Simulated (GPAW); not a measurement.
# WC (Qusongite) (P-6m2) in GPAW: further runs

Aim: see how the results for WC (Qusongite) move with the level of theory and the settings. Levels: WC, r2SCAN. Tasks: relaxation of cell and atoms.

Program: GPAW 26.7.0. These are calculated values, not measurements. Logs are shortened: lines on timing, memory, paths and dates and some standing lists are left out, and cuts for length are marked. The log counts tension as positive stress, the text compression.

### 1 Starting point

It takes space group P-6m2 (No. 187, hexagonal). The conventional cell has a = 2.907 Å, b = 2.907 Å, c = 2.837 Å, α = 90.00°, β = 90.00°, γ = 120.00°. W (site symmetry -6m2) is surrounded by 6 C at 2.20 Å. C (site symmetry -6m2) has 6 W at 2.20 Å as nearest neighbours.

### 2 Relaxation of cell and atoms, WC

File run.py:

```python
from ase.filters import FrechetCellFilter
from ase.io import read, write
from ase.optimize import BFGS
from gpaw import GPAW, PW, setup_paths

setup_paths.insert(0, '.')

atoms = read('POSCAR')

calc = GPAW(mode=PW(800),
            xc='WC',
            kpts={'size': (7, 7, 7), 'gamma': True},
            occupations={'name': 'fermi-dirac', 'width': 0.05},
            nbands=19,
            convergence={'density': 1e-06, 'energy': 1e-06, 'eigenstates': 1e-10},
            maxiter=150,
            txt='gpaw.txt')
atoms.calc = calc
opt = BFGS(FrechetCellFilter(atoms), trajectory='relax.traj', logfile='-')
done = opt.run(fmax=0.05, steps=60)
calc.write('gs.gpw')
write('result.traj', atoms)
print('Converged:', done)
print('Cell:', atoms.cell.cellpar().round(4))
print('Volume:', round(atoms.get_volume(), 4))
print(atoms.get_scaled_positions().round(5))
```

File POSCAR:

```
WC
1.0
    2.9065000000      0.0000000000      0.0000000000
   -1.4532500000      2.5171028361      0.0000000000
    0.0000000000      0.0000000000      2.8366000000
W C
1 1
Direct
    0.0000000000      0.0000000000      0.0000000000
    0.6666666667      0.3333333333      0.5000000000
```

Potentials or basis: PAW data sets generated in the run's folder for this functional, pw.

Started as:

```bash
> gpaw-setup -f WC C W
> OMP_NUM_THREADS=1 python run.py
```

gpaw.txt:

```text
__  _  _
 | _ |_)|_||  |
 |__||  | ||/\| - 26.7.0

Input parameters:
  mode=PW(ecut=800.0),
  convergence={'density': 1e-06, 'energy': 1e-06, 'eigenstates': 1e-10},
  kpts=MonkhorstPack(size=(7, 7, 7), gamma=True),
  maxiter=150,
  nbands=19,
  occupations=Occupations(name='fermi-dirac', width=0.05),
  xc=XC(name='WC')

Diagonalizing LCAO Hamiltonian
Converting LCAO to pw mode

           C

       W

Atoms  # Å, Bohr magnetons
|   | symbol |        x |        y |        z |    initial magnetic moments |
|---|--------|----------|----------|----------|-----------------------------|
| 0 |      W | 0.000000 | 0.000000 | 0.000000 | ( 0.0000,  0.0000,  0.0000) |
| 1 |      C | 1.453250 | 0.839034 | 1.418300 | ( 0.0000,  0.0000,  0.0000) |

Unit cell  # Å
| periodic |         x |        y |        z |  lengths |     angles |
|----------|-----------|----------|----------|----------|------------|
|      yes |  2.906500 | 0.000000 | 0.000000 | 2.906500 |  90.000000 |
|      yes | -1.453250 | 2.517103 | 0.000000 | 2.906500 |  90.000000 |
|      yes |  0.000000 | 0.000000 | 2.836600 | 2.836600 | 120.000000 |

Number of symmetries: 12
Symmetry operations  # r_c * U_cc + t_c -> r_c
|    | kind |            matrix            |
|----|------|------------------------------|
|  0 |  σ   |  1, 1, 0,  0,-1, 0,  0, 0, 1 |
|  1 |  C2  |  1, 1, 0,  0,-1, 0,  0, 0,-1 |
|  2 |  E   |  1, 0, 0,  0, 1, 0,  0, 0, 1 |
|  3 |  σ   |  1, 0, 0,  0, 1, 0,  0, 0,-1 |
|  4 |  C3  |  0, 1, 0, -1,-1, 0,  0, 0, 1 |
|  5 |  S3  |  0, 1, 0, -1,-1, 0,  0, 0,-1 |
|  6 |  σ   |  0,-1, 0, -1, 0, 0,  0, 0, 1 |
|  7 |  C2  |  0,-1, 0, -1, 0, 0,  0, 0,-1 |
|  8 |  σ   | -1, 0, 0,  1, 1, 0,  0, 0, 1 |
|  9 |  C2  | -1, 0, 0,  1, 1, 0,  0, 0,-1 |
| 10 |  C3  | -1,-1, 0,  1, 0, 0,  0, 0, 1 |
| 11 |  S3  | -1,-1, 0,  1, 0, 0,  0, 0,-1 |

BZ-sampling:
  Number of BZ points: 343
  Number of IBZ points: 32

  Monkhorst-Pack size: [7, 7, 7]
  Monkhorst-Pack shift: [0, 0, 0]

K-points  # in reciprocal-cell coordinates
|     |                                coordinates |     weight |
|-----|--------------------------------------------|------------|
|   0 | (  0.00000000,   0.00000000,   0.00000000) | 0.00291545 |
|   1 | (  0.00000000,   0.00000000,   0.14285714) | 0.00583090 |
|   2 | (  0.00000000,   0.00000000,   0.28571429) | 0.00583090 |
|   3 | (  0.00000000,   0.00000000,   0.42857143) | 0.00583090 |
|   4 | (  0.14285714,   0.00000000,   0.00000000) | 0.01749271 |
|   5 | (  0.14285714,   0.00000000,   0.14285714) | 0.03498542 |
|   6 | (  0.14285714,   0.00000000,   0.28571429) | 0.03498542 |
|   7 | (  0.14285714,   0.00000000,   0.42857143) | 0.03498542 |
|   8 | (  0.28571429,  -0.14285714,   0.00000000) | 0.01749271 |
|   9 | (  0.28571429,  -0.14285714,   0.14285714) | 0.03498542 |
| ... |                                            |            |
|  31 | (  0.42857143,   0.42857143,   0.42857143) | 0.03498542 |

Plane wave coefficients: 1085
Cutoff: 800.0 eV
[... 136 lines left out ...]
dipole moment: (-4.701393, -9.821307, -10.595111)  # |e|*Ang

Fermi level: 14.105
Eigenvalues  # (at kpt = [0.000, 0.000, 0.000])
| band index |      eig [eV] | occ [0-2] |
|------------|---------------|-----------|
|          0 |       -59.754 |     2.000 |
|          1 |       -24.012 |     2.000 |
|          2 |       -23.887 |     2.000 |
|          3 |       -23.887 |     2.000 |
|          4 |        -0.392 |     2.000 |
|          5 |         9.692 |     2.000 |
[... 9 lines left out ...]
|         15 |        30.791 |     0.000 |
|         16 |        30.791 |     0.000 |
|        ... |               |           |
|         18 |        37.976 |     0.000 |

No gap
No difference between direct/indirect transitions

Stress tensor  # eV/Ang^3
|        x |        y |        z |
|----------|----------|----------|
| 0.011343 | 0.000000 | 0.000000 |
| 0.000000 | 0.011343 | 0.000000 |
| 0.000000 | 0.000000 | 0.017155 |

Forces  # eV/Ang
|        x |       y |       z |
|----------|---------|---------|
| -0.00000 | 0.00000 | 0.00000 |  # W    0
| -0.00000 | 0.00000 | 0.00000 |  # C    1

Interpolating wave functions to new cell

           C

       W

Atoms  # Å, Bohr magnetons
|   | symbol |         x |        y |        z |    initial magnetic moments |
|---|--------|-----------|----------|----------|-----------------------------|
| 0 |      W | -0.000000 | 0.000000 | 0.000000 | ( 0.0000,  0.0000,  0.0000) |
| 1 |      C |  1.452029 | 0.838329 | 1.416498 | ( 0.0000,  0.0000,  0.0000) |

Unit cell  # Å
| periodic |         x |         y |        z |  lengths |     angles |
|----------|-----------|-----------|----------|----------|------------|
|      yes |  2.904058 | -0.000000 | 0.000000 | 2.904058 |  90.000000 |
|      yes | -1.452029 |  2.514988 | 0.000000 | 2.904058 |  90.000000 |
|      yes |  0.000000 |  0.000000 | 2.832996 | 2.832996 | 120.000000 |

Number of symmetries: 12
Symmetry operations  # r_c * U_cc + t_c -> r_c
|    | kind |            matrix            |
|----|------|------------------------------|
|  0 |  σ   |  1, 1, 0,  0,-1, 0,  0, 0, 1 |
|  1 |  C2  |  1, 1, 0,  0,-1, 0,  0, 0,-1 |
|  2 |  E   |  1, 0, 0,  0, 1, 0,  0, 0, 1 |
|  3 |  σ   |  1, 0, 0,  0, 1, 0,  0, 0,-1 |
|  4 |  C3  |  0, 1, 0, -1,-1, 0,  0, 0, 1 |
|  5 |  S3  |  0, 1, 0, -1,-1, 0,  0, 0,-1 |
|  6 |  σ   |  0,-1, 0, -1, 0, 0,  0, 0, 1 |
|  7 |  C2  |  0,-1, 0, -1, 0, 0,  0, 0,-1 |
|  8 |  σ   | -1, 0, 0,  1, 1, 0,  0, 0, 1 |
|  9 |  C2  | -1, 0, 0,  1, 1, 0,  0, 0,-1 |
| 10 |  C3  | -1,-1, 0,  1, 0, 0,  0, 0, 1 |
| 11 |  S3  | -1,-1, 0,  1, 0, 0,  0, 0,-1 |

BZ-sampling:
  Number of BZ points: 343
  Number of IBZ points: 32

  Monkhorst-Pack size: [7, 7, 7]
  Monkhorst-Pack shift: [0, 0, 0]

K-points  # in reciprocal-cell coordinates
|     |                                coordinates |     weight |
|-----|--------------------------------------------|------------|
|   0 | (  0.00000000,   0.00000000,   0.00000000) | 0.00291545 |
|   1 | (  0.00000000,   0.00000000,   0.14285714) | 0.00583090 |
|   2 | (  0.00000000,   0.00000000,   0.28571429) | 0.00583090 |
|   3 | (  0.00000000,   0.00000000,   0.42857143) | 0.00583090 |
|   4 | (  0.14285714,   0.00000000,   0.00000000) | 0.01749271 |
|   5 | (  0.14285714,   0.00000000,   0.14285714) | 0.03498542 |
|   6 | (  0.14285714,   0.00000000,   0.28571429) | 0.03498542 |
|   7 | (  0.14285714,   0.00000000,   0.42857143) | 0.03498542 |
|   8 | (  0.28571429,  -0.14285714,   0.00000000) | 0.01749271 |
|   9 | (  0.28571429,  -0.14285714,   0.14285714) | 0.03498542 |
| ... |                                            |            |
|  31 | (  0.42857143,   0.42857143,   0.42857143) | 0.03498542 |

Plane wave coefficients: 1081
Cutoff: 800.0 eV
[... 134 lines left out ...]
dipole moment: (-4.696300, -9.813473, -10.581445)  # |e|*Ang

Fermi level: 14.157
Eigenvalues  # (at kpt = [0.000, 0.000, 0.000])
| band index |      eig [eV] | occ [0-2] |
|------------|---------------|-----------|
|          0 |       -59.696 |     2.000 |
|          1 |       -23.953 |     2.000 |
|          2 |       -23.829 |     2.000 |
|          3 |       -23.829 |     2.000 |
|          4 |        -0.363 |     2.000 |
|          5 |         9.727 |     2.000 |
[... 9 lines left out ...]
|         15 |        30.867 |     0.000 |
|         16 |        30.867 |     0.000 |
|        ... |               |           |
|         18 |        38.061 |     0.000 |

No gap
No difference between direct/indirect transitions

Stress tensor  # eV/Ang^3
|         x |         y |        z |
|-----------|-----------|----------|
|  0.004826 | -0.000000 | 0.000000 |
| -0.000000 |  0.004826 | 0.000000 |
|  0.000000 |  0.000000 | 0.007551 |

Forces  # eV/Ang
|       x |       y |       z |
|---------|---------|---------|
| 0.00000 | 0.00000 | 0.00000 |  # W    0
| 0.00000 | 0.00000 | 0.00000 |  # C    1

Interpolating wave functions to new cell

           C

       W

Atoms  # Å, Bohr magnetons
|   | symbol |         x |        y |        z |    initial magnetic moments |
|---|--------|-----------|----------|----------|-----------------------------|
| 0 |      W | -0.000000 | 0.000000 | 0.000000 | ( 0.0000,  0.0000,  0.0000) |
| 1 |      C |  1.451117 | 0.837803 | 1.415107 | ( 0.0000,  0.0000,  0.0000) |

Unit cell  # Å
| periodic |         x |         y |         z |  lengths |     angles |
|----------|-----------|-----------|-----------|----------|------------|
|      yes |  2.902234 | -0.000000 |  0.000000 | 2.902234 |  90.000000 |
|      yes | -1.451117 |  2.513409 | -0.000000 | 2.902234 |  90.000000 |
|      yes | -0.000000 |  0.000000 |  2.830213 | 2.830213 | 120.000000 |

Number of symmetries: 12
Symmetry operations  # r_c * U_cc + t_c -> r_c
|    | kind |            matrix            |
|----|------|------------------------------|
|  0 |  σ   |  1, 1, 0,  0,-1, 0,  0, 0, 1 |
|  1 |  C2  |  1, 1, 0,  0,-1, 0,  0, 0,-1 |
|  2 |  E   |  1, 0, 0,  0, 1, 0,  0, 0, 1 |
|  3 |  σ   |  1, 0, 0,  0, 1, 0,  0, 0,-1 |
|  4 |  C3  |  0, 1, 0, -1,-1, 0,  0, 0, 1 |
|  5 |  S3  |  0, 1, 0, -1,-1, 0,  0, 0,-1 |
|  6 |  σ   |  0,-1, 0, -1, 0, 0,  0, 0, 1 |
|  7 |  C2  |  0,-1, 0, -1, 0, 0,  0, 0,-1 |
|  8 |  σ   | -1, 0, 0,  1, 1, 0,  0, 0, 1 |
|  9 |  C2  | -1, 0, 0,  1, 1, 0,  0, 0,-1 |
| 10 |  C3  | -1,-1, 0,  1, 0, 0,  0, 0, 1 |
| 11 |  S3  | -1,-1, 0,  1, 0, 0,  0, 0,-1 |

BZ-sampling:
  Number of BZ points: 343
  Number of IBZ points: 32

  Monkhorst-Pack size: [7, 7, 7]
  Monkhorst-Pack shift: [0, 0, 0]

K-points  # in reciprocal-cell coordinates
|     |                                coordinates |     weight |
|-----|--------------------------------------------|------------|
|   0 | (  0.00000000,   0.00000000,   0.00000000) | 0.00291545 |
|   1 | (  0.00000000,   0.00000000,   0.14285714) | 0.00583090 |
|   2 | (  0.00000000,   0.00000000,   0.28571429) | 0.00583090 |
|   3 | (  0.00000000,   0.00000000,   0.42857143) | 0.00583090 |
|   4 | (  0.14285714,   0.00000000,   0.00000000) | 0.01749271 |
|   5 | (  0.14285714,   0.00000000,   0.14285714) | 0.03498542 |
|   6 | (  0.14285714,   0.00000000,   0.28571429) | 0.03498542 |
|   7 | (  0.14285714,   0.00000000,   0.42857143) | 0.03498542 |
|   8 | (  0.28571429,  -0.14285714,   0.00000000) | 0.01749271 |
|   9 | (  0.28571429,  -0.14285714,   0.14285714) | 0.03498542 |
| ... |                                            |            |
|  31 | (  0.42857143,   0.42857143,   0.42857143) | 0.03498542 |

Plane wave coefficients: 1077
Cutoff: 800.0 eV
[... 134 lines left out ...]
dipole moment: (-4.692516, -9.807607, -10.570893)  # |e|*Ang

Fermi level: 14.196
Eigenvalues  # (at kpt = [0.000, 0.000, 0.000])
| band index |      eig [eV] | occ [0-2] |
|------------|---------------|-----------|
|          0 |       -59.652 |     2.000 |
|          1 |       -23.909 |     2.000 |
|          2 |       -23.785 |     2.000 |
|          3 |       -23.785 |     2.000 |
|          4 |        -0.341 |     2.000 |
|          5 |         9.753 |     2.000 |
[... 9 lines left out ...]
|         15 |        30.925 |     0.000 |
|         16 |        30.925 |     0.000 |
|        ... |               |           |
|         18 |        38.126 |     0.000 |

No gap
No difference between direct/indirect transitions

Stress tensor  # eV/Ang^3
|         x |         y |        z |
|-----------|-----------|----------|
| -0.000137 |  0.000000 | 0.000000 |
|  0.000000 | -0.000137 | 0.000000 |
|  0.000000 |  0.000000 | 0.000097 |

Forces  # eV/Ang
|       x |        y |       z |
|---------|----------|---------|
| 0.00000 | -0.00000 | 0.00000 |  # W    0
| 0.00000 |  0.00000 | 0.00000 |  # C    1

# Writing to gs.gpw (mode='')
```

Run time: 56 s. Hardware: 1 thread of Arm Neoverse N1, shared host; peak memory 0.18 GiB.

What came out:

| Property | Result |
| --- | --- |
| Free energy | -22.3539 eV |
| Relaxed volume | 10.32 Å³/atom |
| Relaxed cell | a = 2.902 Å, b = 2.902 Å, c = 2.830 Å, α = 90.00°, β = 90.00°, γ = 120.00° |
| Space group after relaxing (to 0.05 Å) | P-6m2 (No. 187) |
| Energy gained by relaxing | 0.3 meV/atom |
| Ionic steps | 3 |
| Pressure after relaxing | 0.0 GPa |
| Band gap on the k mesh | none (metal or under the smearing width) |

Step by step:
```csv
step,energy change (eV),largest force (eV/Å),pressure (GPa),volume (Å³)
1,0.0000,0.0000,-2.13,20.75
2,-0.0005,0.0000,-0.92,20.69
3,-0.0006,0.0000,0.01,20.64
```

Final structure:
```
CELL_PARAMETERS angstrom
2.90223 0.00000 0.00000
-1.45112 2.51341 0.00000
0.00000 0.00000 2.83021
ATOMIC_POSITIONS crystal
W 0.00000 0.00000 0.00000
C 0.66667 0.33333 0.50000
```

Levels at points of the mesh, in eV from the Fermi level:
```csv
k point,band 7,band 8,band 9,band 10,band 11,band 12
"(0.00, 0.00, 0.00)",-3.46,-3.46,0.00,3.13,3.13,5.55
```

Caveat: the real-space grid changes only in steps as the cell moves. The run has no spin-orbit coupling, so splittings on W are missing.

[end of part 1 of 2]
